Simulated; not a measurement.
## HfSi: computed properties

Level of theory: DFT PBE, scalar-relativistic, plane waves, PAW.

Cutoff 420 eV; k points 6×10×8 on the computed 8-atom cell (Γ-centred); Gaussian smearing, width 0.10 eV; no spin polarisation.

The structure is relaxed at this level of theory with its symmetry kept. Whether it is the stable form of this composition wasn't checked.

```cif
data_structure
_symmetry_space_group_name_H-M 'P 1'
_symmetry_Int_Tables_number 1
_cell_length_a 6.8967
_cell_length_b 3.7949
_cell_length_c 5.2480
_cell_angle_alpha 90.000
_cell_angle_beta 90.000
_cell_angle_gamma 90.000
_cell_volume 137.35
loop_
_atom_site_label
_atom_site_type_symbol
_atom_site_fract_x
_atom_site_fract_y
_atom_site_fract_z
_atom_site_occupancy
Hf1 Hf 0.17573 0.25000 0.12642 1
Hf2 Hf 0.32427 0.75000 0.62642 1
Hf3 Hf 0.67573 0.25000 0.37358 1
Hf4 Hf 0.82427 0.75000 0.87358 1
Si1 Si 0.04313 0.25000 0.64011 1
Si2 Si 0.45687 0.75000 0.14011 1
Si3 Si 0.54313 0.25000 0.85989 1
Si4 Si 0.95687 0.75000 0.35989 1
```

Task: Formation energy from the elements' standard states (uncorrected)?

Result: -0.813 eV/atom.

Task: Density of states at the Fermi level?

Result: 1.37 states/eV per cell.

Task: Löwdin character within 0.5 eV of the Fermi level?

Result: Hf 5d 74 %, Si 3p 16 %, unprojected 5 %.

Task: Bulk modulus?

Result: 149 GPa.

Task: Its pressure derivative?

Result: 4.2.

Task: Bader charges (e)?

Result: Hf (4 in the cell) 1.27, Si (4 in the cell) -1.27.

Spin-orbit coupling is left out, which matters for the bands of heavy elements.

Cost: 11 of the runs behind this (inputs of 2 to 8 atoms) took 1.4 s to 2.2 min of wall time each (median 1.9 min), on 1 to 2 threads of Intel Xeon Platinum 8488C (Sapphire Rapids), where recorded. For example: PBE fixed-volume relaxation (7 runs), 1.7 to 2.2 min each on 2 threads; PBE cell relaxation, 2 min on 2 threads; PBE single point, 2 min on 2 threads. The times give a sense of scale, and aren't a controlled comparison. Some hosts were shared, and the program was a development build.
